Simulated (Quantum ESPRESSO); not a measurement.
The system is Te2Pd (Merenskyite).

```
Te Pd
1.0
     4.03650    0.00000    0.00000
    -2.01825    3.49571    0.00000
     0.00000    0.00000    5.12620
Te Pd
2 1
Direct
  0.66667 0.33333 0.75000
  0.33333 0.66667 0.25000
  0.00000 0.00000 0.00000
```

Base run:

```yaml
Program: Quantum ESPRESSO 7.5
Functional: PBEsol
Potentials_or_basis: SSSP 1.3 efficiency PBE
Cutoff: 816 eV
Density_cutoff: 5987 eV
k_mesh: 8 × 8 × 5
Occupations: fermi-dirac, width 0.05 eV
Spin: no spin polarisation
Hubbard_terms: Pd d U = 2 eV
```

Its results: band gap on the k mesh none (metal or under the smearing width); pressure 3.1 GPa; largest force 0.858 eV/Å.

Q: The run is repeated on the same cell with these changes: hubbard terms from Pd d U = 2 eV to Pd d U = 8 eV. What comes out?

A: Band gap on the k mesh none (metal or under the smearing width); pressure 2.3 GPa; largest force 0.849 eV/Å.

Caveats: the potentials were made for another functional, which shifts forces and pressure; the cell's inner coordinates are idealised or old, which leaves forces on the atoms; U without spin polarisation on a metal has little footing; the U is typed as a test and isn't derived for this compound.

Run times: of two timed runs behind this (PBEsol+U single point; inputs of 3 atoms), the shorter needed 61 s of wall time and the longer 71 s, on one thread of Arm Neoverse V2. The hosts were shared, so the times are rough.
